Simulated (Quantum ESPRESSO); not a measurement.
# FeI2 (P-3m1) in Quantum ESPRESSO: single point with PBE

Aim: the single point of FeI2 with PBE.

All numbers are computed with Quantum ESPRESSO 7.5; they aren't measurements. Logs are shortened: lines on timing, memory, paths and dates and some standing lists are left out, and cuts for length are marked.

## (1) The structure

It takes space group P-3m1 (No. 164, trigonal). The conventional cell has a = 4.040 Å, b = 4.040 Å, c = 6.750 Å, α = 90.00°, β = 90.00°, γ = 120.00°. I (site symmetry 3m) is surrounded by 3 Fe at 2.88 Å. Fe (site symmetry -3m) has 6 I at 2.88 Å as nearest neighbours.

## (2) Single point, PBE, collinear spin, ferromagnetic start

File pw.in:

```
&CONTROL
  calculation = 'scf'
  prefix = 'pwscf'
  outdir = './tmp'
  pseudo_dir = './pseudo'
  tprnfor = .true.
  tstress = .true.
  disk_io = 'nowf'
/
&SYSTEM
  ibrav = 0
  nat = 3
  ntyp = 2
  ecutwfc = 64
  ecutrho = 782
  nbnd = 25
  occupations = 'smearing'
  smearing = 'fd'
  degauss = 0.00367493
  nspin = 2
  starting_magnetization(1) = 0
  starting_magnetization(2) = 0.2812
/
&ELECTRONS
  conv_thr = 6d-10
  electron_maxstep = 120
  mixing_beta = 0.3
/
ATOMIC_SPECIES
I    126.9045 I.pbe-n-kjpaw_psl.0.2.UPF
Fe    55.8450 Fe.pbe-spn-kjpaw_psl.0.2.1.UPF
CELL_PARAMETERS angstrom
   4.0400000000    0.0000000000    0.0000000000
  -2.0200000000    3.4987426313    0.0000000000
   0.0000000000    0.0000000000    6.7500000000
ATOMIC_POSITIONS crystal
I      0.6666666667    0.3333333333    0.7500000000
I      0.3333333333    0.6666666667    0.2500000000
Fe     0.0000000000    0.0000000000    0.0000000000
K_POINTS automatic
8 8 4 0 0 0
```

Potentials or basis: SSSP 1.3 efficiency PBE.

Started as:

```bash
$ OMP_NUM_THREADS=1 pw.x -in pw.in > pw.out
```

pw.out:

```text
This program is part of the open-source Quantum ESPRESSO suite
     for quantum simulation of materials; please cite
         "P. Giannozzi et al., J. Phys.:Condens. Matter 21 395502 (2009);
         "P. Giannozzi et al., J. Phys.:Condens. Matter 29 465901 (2017);
         "P. Giannozzi et al., J. Chem. Phys. 152 154105 (2020);
     in publications or presentations arising from this work. More details at

     file Fe.pbe-spn-kjpaw_psl.0.2.1.UPF: wavefunction(s)  3D renormalized
     Message from routine setup:
     using ibrav=0 with symmetry is DISCOURAGED, use correct ibrav instead

     G-vector sticks info
     --------------------
     sticks:   dense  smooth     PW     G-vecs:    dense   smooth      PW
     Sum        3115    1039    301               237755    44603    6827

     Using Slab Decomposition

     bravais-lattice index     =            0
     lattice parameter (alat)  =       7.6345  a.u.
     unit-cell volume          =     643.8634 (a.u.)^3
     number of atoms/cell      =            3
     number of atomic types    =            2
     number of electrons       =        30.00
     number of Kohn-Sham states=           25
     kinetic-energy cutoff     =      64.0000  Ry
     charge density cutoff     =     782.0000  Ry
     scf convergence threshold =      6.0E-10
     mixing beta               =       0.3000
     number of iterations used =            8  plain     mixing
     Exchange-correlation= SLA  PW   PBX  PBC
                           (   1   4   3   4   0   0   0)

     celldm(1)=   7.634494  celldm(2)=   0.000000  celldm(3)=   0.000000
     celldm(4)=   0.000000  celldm(5)=   0.000000  celldm(6)=   0.000000

     crystal axes: (cart. coord. in units of alat)
               a(1) = (   1.000000   0.000000   0.000000 )
               a(2) = (  -0.500000   0.866025   0.000000 )
               a(3) = (   0.000000   0.000000   1.670792 )

     reciprocal axes: (cart. coord. in units 2 pi/alat)
               b(1) = (  1.000000  0.577350 -0.000000 )
               b(2) = (  0.000000  1.154701  0.000000 )
               b(3) = (  0.000000 -0.000000  0.598519 )

     PseudoPot. # 1 for I  read from file:
     I.pbe-n-kjpaw_psl.0.2.UPF
     Pseudo is Projector augmented-wave + core cor, Zval =  7.0
     Generated using "atomic" code by A. Dal Corso  v.5.0.99 svn rev. 10869
     Shape of augmentation charge: PSQ
     Using radial grid of 1247 points,  4 beta functions with:
                l(1) =   0
                l(2) =   0
                l(3) =   1
                l(4) =   1
     Q(r) pseudized with 0 coefficients

     PseudoPot. # 2 for Fe read from file:
     Fe.pbe-spn-kjpaw_psl.0.2.1.UPF
     Pseudo is Projector augmented-wave + core cor, Zval = 16.0
     Generated using "atomic" code by A. Dal Corso  v.5.0.99 svn rev. 10869
     Shape of augmentation charge: PSQ
     Using radial grid of 1191 points,  6 beta functions with:
                l(1) =   0
                l(2) =   0
                l(3) =   1
                l(4) =   1
                l(5) =   2
                l(6) =   2
     Q(r) pseudized with 0 coefficients

     atomic species   valence    mass     pseudopotential
     I                 7.00   126.90450     I ( 1.00)
     Fe               16.00    55.84500     Fe( 1.00)

     Starting magnetic structure
     atomic species   magnetization
     I               0.000
     Fe              0.281

     12 Sym. Ops., with inversion, found

   Cartesian axes

     site n.     atom                  positions (alat units)
         1        I      tau(   1) = (   0.5000000   0.2886751   1.2530941  )
         2        I      tau(   2) = (  -0.0000000   0.5773503   0.4176980  )
         3        Fe     tau(   3) = (   0.0000000   0.0000000   0.0000000  )

     number of k points=    35  Fermi-Dirac smearing, width (Ry)=  0.0037
                       cart. coord. in units 2pi/alat
        k(    1) = (   0.0000000   0.0000000   0.0000000), wk =   0.0039062
        k(    2) = (   0.0000000   0.0000000   0.1496296), wk =   0.0078125
        k(    3) = (   0.0000000   0.0000000  -0.2992593), wk =   0.0039062
        k(    4) = (   0.0000000   0.1443376   0.0000000), wk =   0.0234375
        k(    5) = (   0.0000000   0.1443376   0.1496296), wk =   0.0234375
        k(    6) = (   0.0000000   0.1443376  -0.2992593), wk =   0.0234375
[... 27 lines left out ...]
        k(   34) = (  -0.1250000   0.3608439  -0.1496296), wk =   0.0468750
        k(   35) = (  -0.1250000   0.5051815  -0.1496296), wk =   0.0468750

     Dense  grid:   237755 G-vectors     FFT dimensions: (  72,  72, 120)

     Smooth grid:    44603 G-vectors     FFT dimensions: (  40,  40,  72)

     Check: negative core charge=   -0.000003
     Generating pointlists ...
     new r_m :   0.2939 (alat units)  2.2442 (a.u.) for type    1
     new r_m :   0.2939 (alat units)  2.2442 (a.u.) for type    2

     Initial potential from superposition of free atoms

     starting charge      29.9994, renormalised to      30.0000
     Starting wfcs are   21 randomized atomic wfcs +    4 random wfcs

     Self-consistent Calculation

     iteration #  1     ecut=    64.00 Ry     beta= 0.30
     Davidson diagonalization with overlap
     ethr =  1.00E-02,  avg # of iterations =  5.6

     Threshold (ethr) on eigenvalues was too large:
     Diagonalizing with lowered threshold

     Davidson diagonalization with overlap
     ethr =  4.54E-04,  avg # of iterations =  2.2

     negative rho (up, down):  0.000E+00 7.843E-07

     total energy              =   -1087.05795474 Ry
     estimated scf accuracy    <       0.13552560 Ry

     total magnetization       =     4.00 Bohr mag/cell
     absolute magnetization    =     4.00 Bohr mag/cell
[... 181 lines left out ...]
     iteration # 17     ecut=    64.00 Ry     beta= 0.30
     Davidson diagonalization with overlap
     ethr =  2.14E-12,  avg # of iterations =  2.0

     negative rho (up, down):  0.000E+00 1.151E-04

     Magnetic moment per site  (integrated on atomic sphere of radius R)
     atom   1 (R=0.294)  charge=  4.5275  magn=  0.1585
     atom   2 (R=0.294)  charge=  4.5275  magn=  0.1585
     atom   3 (R=0.294)  charge= 14.6758  magn=  3.4770

     End of self-consistent calculation

 ------ SPIN UP ------------

          k = 0.0000 0.0000 0.0000 (  5613 PWs)   bands (ev):

   -83.6042 -49.7330 -49.6085 -49.6085  -7.7149  -6.9208   0.5134   1.8924
     1.8924   2.6918   2.8909   2.8909   4.6192   4.7053   4.7053   5.2652
     5.2652   8.4744   9.7386  11.8525  11.8525  13.2768  14.3956  14.3956
    14.9618

          k = 0.0000 0.0000 0.1496 (  5564 PWs)   bands (ev):

   -83.6041 -49.7329 -49.6082 -49.6082  -7.6303  -7.0389   0.8488   1.8984
     1.8984   2.7054   2.8905   2.8905   3.8750   4.6242   4.6242   5.3565
     5.3565   9.1572   9.8311  11.7235  11.7235  13.0516  13.9551  13.9551
    14.1972
[... 64 lines left out ...]
          k = 0.0000 0.4330-0.2993 (  5558 PWs)   bands (ev):

   -83.6041 -49.7328 -49.6088 -49.6084  -6.9189  -6.8295   0.8304   1.2652
     1.9473   2.0492   2.6494   2.8717   3.0319   3.5412   3.7793   4.6555
     4.9544   8.3162  10.1169  10.9910  11.7030  12.8090  14.9118  15.2153
    15.5164

          k = 0.0000-0.5774 0.0000 (  5570 PWs)   bands (ev):

   -83.6041 -49.7328 -49.6090 -49.6085  -6.8656  -6.6972   0.6108   1.7177
     1.9178   1.9809   2.5341   2.5825   2.9703   3.1269   3.3130   4.6174
     5.2581   8.4315  10.1270  10.7271  11.7523  12.7531  14.5271  14.6367
    16.5810

          k = 0.0000-0.5774 0.1496 (  5586 PWs)   bands (ev):

   -83.6041 -49.7329 -49.6091 -49.6086  -6.8401  -6.7207   0.5648   1.4160
     1.9327   1.9570   2.5703   2.9261   2.9677   3.1777   3.4271   4.8111
     5.0972   8.1020  10.0462  11.2047  11.5228  12.1901  13.9241  16.0861
    16.7145

          k = 0.0000-0.5774-0.2993 (  5576 PWs)   bands (ev):

   -83.6041 -49.7328 -49.6090 -49.6085  -6.7831  -6.7758   0.5290   1.2196
     1.9124   1.9349   2.5729   2.9661   3.0731   3.4638   3.5574   4.8826
     4.9213   8.0523   9.8066  10.6295  11.4888  12.7965  14.7420  15.3071
    15.5612

          k = 0.1250 0.2165 0.0000 (  5573 PWs)   bands (ev):

   -83.6041 -49.7328 -49.6085 -49.6084  -7.4447  -6.7996   0.9248   1.7506
     1.9183   2.3472   2.6685   2.8295   3.4631   3.6024   4.4609   4.8884
     5.1458   9.6006  10.8194  11.2381  12.0522  12.6220  12.6464  14.3596
    14.5305
[... 113 lines left out ...]
          k = 0.0000 0.4330-0.1496 (  5565 PWs)   bands (ev):

   -83.6041 -49.7329 -49.6088 -49.6084  -6.9924  -6.7535   0.9790   1.4021
     1.9756   1.9780   2.5536   2.8449   2.8537   3.1391   3.6380   5.0511
     5.1590   8.5836  10.1284  11.0440  11.5816  12.2144  14.3833  15.4628
    16.4501

          k =-0.1250 0.3608-0.1496 (  5563 PWs)   bands (ev):

   -83.6041 -49.7328 -49.6088 -49.6084  -7.0964  -6.7742   1.2945   1.4018
     1.8807   2.0611   2.4573   2.9260   2.9641   3.1961   3.7387   4.7971
     5.0620   9.2409  10.4580  11.5677  11.7555  12.3699  13.4426  14.5549
    15.2304

          k =-0.1250 0.5052-0.1496 (  5563 PWs)   bands (ev):

   -83.6041 -49.7328 -49.6089 -49.6085  -6.8495  -6.7148   0.7851   1.4510
     1.9214   2.0080   2.4255   2.6356   2.9673   3.0974   3.4826   4.7210
     4.9928   8.5994  10.5192  11.3683  11.4723  12.0556  14.4769  15.3534
    15.6451

 ------ SPIN DOWN ----------

          k = 0.0000 0.0000 0.0000 (  5613 PWs)   bands (ev):

   -79.7386 -45.8765 -45.8669 -45.8669  -7.5506  -6.7669   0.8795   3.6882
     3.6882   4.7799   4.8778   4.8778   5.5796   5.5796   6.1012   7.1573
     7.1573   8.9667   9.9269  12.2565  12.2565  13.7683  14.7421  14.7421
    15.4619

          k = 0.0000 0.0000 0.1496 (  5564 PWs)   bands (ev):

   -79.7385 -45.8764 -45.8666 -45.8666  -7.4664  -6.8837   1.2589   3.7218
     3.7218   3.9776   4.8062   4.8062   5.5784   5.5784   6.1492   7.2237
     7.2237   9.6679  10.0551  12.1344  12.1344  13.4374  14.2818  14.2818
    14.5545
[... 64 lines left out ...]
          k = 0.0000 0.4330-0.2993 (  5558 PWs)   bands (ev):

   -79.7385 -45.8762 -45.8674 -45.8669  -6.7595  -6.6649   1.1794   1.6152
     3.2772   3.4820   3.6064   3.8177   5.5189   6.0172   6.3881   6.9435
     7.0501   8.9775  10.3231  11.3192  12.1621  13.2979  15.1604  15.5597
    15.7734

          k = 0.0000-0.5774 0.0000 (  5570 PWs)   bands (ev):

   -79.7385 -45.8762 -45.8677 -45.8670  -6.7113  -6.5259   0.9661   1.8809
     2.7062   3.2588   3.4896   3.6131   5.5051   6.0370   6.3437   7.0192
     7.1410   9.2229  10.3604  11.1375  12.1395  13.0943  14.7565  14.8219
    16.8807

          k = 0.0000-0.5774 0.1496 (  5586 PWs)   bands (ev):

   -79.7385 -45.8763 -45.8678 -45.8670  -6.6836  -6.5521   0.9039   1.6111
     2.9746   3.4433   3.5165   3.6825   5.5003   6.0344   6.3447   7.0317
     7.1639   8.7708  10.3272  11.5308  11.9425  12.6080  14.1604  16.3913
    17.0402

          k = 0.0000-0.5774-0.2993 (  5576 PWs)   bands (ev):

   -79.7385 -45.8763 -45.8677 -45.8670  -6.6223  -6.6118   0.8710   1.3813
     3.3126   3.4155   3.6400   3.7343   5.4913   6.0313   6.3454   6.9287
     7.2658   8.7320   9.9658  10.9104  12.0014  13.2690  15.0019  15.6937
    15.8367

          k = 0.1250 0.2165 0.0000 (  5573 PWs)   bands (ev):

   -79.7385 -45.8763 -45.8670 -45.8668  -7.2827  -6.6404   1.2814   2.8434
     3.0813   3.5334   4.1176   4.4267   5.7302   5.8623   6.2747   6.9252
     7.1282  10.2808  11.1628  11.4976  12.4842  12.8931  12.9727  14.6403
    14.8155
[... 113 lines left out ...]
          k = 0.0000 0.4330-0.1496 (  5565 PWs)   bands (ev):

   -79.7385 -45.8763 -45.8675 -45.8668  -6.8359  -6.5853   1.3424   1.6723
     2.8626   3.5614   3.6108   3.6544   5.5231   6.0094   6.3561   7.0769
     7.2829   9.1796  10.4956  11.3626  11.9990  12.6504  14.5510  15.6676
    16.7085

          k =-0.1250 0.3608-0.1496 (  5563 PWs)   bands (ev):

   -79.7385 -45.8763 -45.8674 -45.8669  -6.9375  -6.6092   1.6342   1.8671
     2.8545   3.2694   3.5759   3.8321   5.7337   5.9468   6.3553   6.8703
     7.1816   9.9271  10.7927  11.9104  12.1101  12.7541  13.6423  14.7893
    15.5004

          k =-0.1250 0.5052-0.1496 (  5563 PWs)   bands (ev):

   -79.7385 -45.8762 -45.8676 -45.8670  -6.6933  -6.5456   1.1341   1.6703
     2.8889   3.2010   3.3021   3.5567   5.7112   6.0163   6.3270   6.8699
     7.2257   9.2481  10.8353  11.7198  11.8367  12.4057  14.6986  15.6182
    15.9909

     the Fermi energy is     5.8445 ev

!    total energy              =   -1087.10818205 Ry
     total all-electron energy =    -31011.399609 Ry
     estimated scf accuracy    <          1.3E-11 Ry
     smearing contrib. (-TS)   =      -0.00188044 Ry
     internal energy E=F+TS    =   -1087.10630161 Ry

     The total energy is F=E-TS. E is the sum of the following terms:
     one-electron contribution =    -250.10112582 Ry
     hartree contribution      =     135.80263083 Ry
     xc contribution           =    -118.28407271 Ry
     ewald contribution        =    -137.34007813 Ry
     one-center paw contrib.   =    -717.18365579 Ry

     total magnetization       =     4.00 Bohr mag/cell
     absolute magnetization    =     4.02 Bohr mag/cell

     convergence has been achieved in  17 iterations

     negative rho (up, down):  0.000E+00 1.151E-04

     Forces acting on atoms (cartesian axes, Ry/au):

     atom    1 type  1   force =     0.00000000   -0.00000000    0.02191092
     atom    2 type  1   force =     0.00000000    0.00000000   -0.02191092
     atom    3 type  2   force =     0.00000000    0.00000000    0.00000000

     Total force =     0.030987     Total SCF correction =     0.000000

     Computing stress (Cartesian axis) and pressure

     negative rho (up, down):  0.000E+00 1.151E-04
          total   stress  (Ry/bohr**3)                   (kbar)     P=      -13.87
  -0.00008478   0.00000000   0.00000000          -12.47        0.00        0.00
  -0.00000000  -0.00008478   0.00000000           -0.00      -12.47        0.00
   0.00000000   0.00000000  -0.00011333            0.00        0.00      -16.67

=------------------------------------------------------------------------------=
   JOB DONE.
=------------------------------------------------------------------------------=
```

It took 4.7 min on 1 thread of Arm Neoverse V2, shared host; peak memory 1 GiB.

What came out:

```
Free energy                                           : -14790.8603 eV
Pressure                                              : -1.4 GPa
Largest force                                         : 0.563 eV/Å
Band gap on the k mesh                                : none (metal or under the smearing width)
Net moment                                            : 4.00 μB per cell
Absolute moment                                       : 4.02 μB per cell
Site moments                                          : I +0.16; Fe +3.48 μB
Valence electrons inside the program's atomic spheres : I 4.53; Fe 14.68
```

Forces in eV/Å, atoms in the order of the input:
```
I    0.000  0.000  0.563
I    0.000  0.000 -0.563
Fe   0.000  0.000  0.000
```

Caveat: the cell's inner coordinates are idealised or old, which leaves forces on the atoms; this functional lacks dispersion, which binds the layers, so the pressure and a relaxed spacing across them are unreliable; semilocal functionals often make such compounds metallic where correlation or magnetic order opens a gap, which also shifts bond lengths. Spin-orbit coupling is left out, which matters for the levels of I.
